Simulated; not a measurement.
**SnH8N2F6: Sn-119 Mössbauer parameters**

Cell: a computed structure from the Materials Project (it need not be an observed phase), taken as it stands.

Space group P-3m1 (No. 164); a = 6.2864, c = 4.8407 Å, γ = 120.00°.

| site | Wyckoff | site symmetry | x | y | z |
| --- | --- | --- | --- | --- | --- |
| Sn | 1a | -3m. | 0.0000 | 0.0000 | 0.0000 |
| H2 | 2d | 3m. | 0.3333 | 0.6667 | 0.8468 |
| H4 | 6i | .m. | 0.5107 | 0.7553 | 0.5575 |
| N | 2d | 3m. | 0.3333 | 0.6667 | 0.6349 |
| F | 6i | .m. | 0.3050 | 0.1525 | 0.7673 |

One atom of each set is listed.

Level of theory: DFT, PBE, plane waves and PAW, scalar-relativistic, 420 eV cutoff, Γ-centred 4×4×4 k-points, Fermi–Dirac smearing 0.02 eV.

Isomer shifts (against SnO₂) follow from the electron density at the nucleus, δ = α(ρ − ρ₀), with α = 0.099 mm s⁻¹ a₀³ and ρ₀ = 183191.44 a₀⁻³ from a line fitted to 8 measured compounds at this level of theory (rms miss 0.12 mm/s). ΔE_Q = ½eQV_zz(1 + η²/3)^½ with Q = -0.132 b for the 23.9 keV state.

Problem. Give the isomer shift and quadrupole splitting of each Sn site.

Solution. 

| site | atoms | first shell | ρ − ρ₀ (a₀⁻³) | δ (mm/s) | ΔE_Q (mm/s) | η |
| --- | --- | --- | --- | --- | --- | --- |
| Sn | 1 | 6 F at 2.01 Å | -2.6 | -0.26 | -0.11 | 0.00 |

The shift of Sn is typical of Sn(IV) in an ionic setting.

Without spin–orbit coupling (the program notes it for Sn) the gradients can shift by some per cent, and by up to a factor of two, as the program warns.

The run behind this (17 atoms in its input) took 10 s of wall time on one thread of Arm Neoverse V2. Launch command: `dft run input.yaml --threads 1 --pin off --max-ram 2560MiB --backend cpu --events-out ev --progress --plain --runs-dir out`. The host was shared, and the program was a development build.
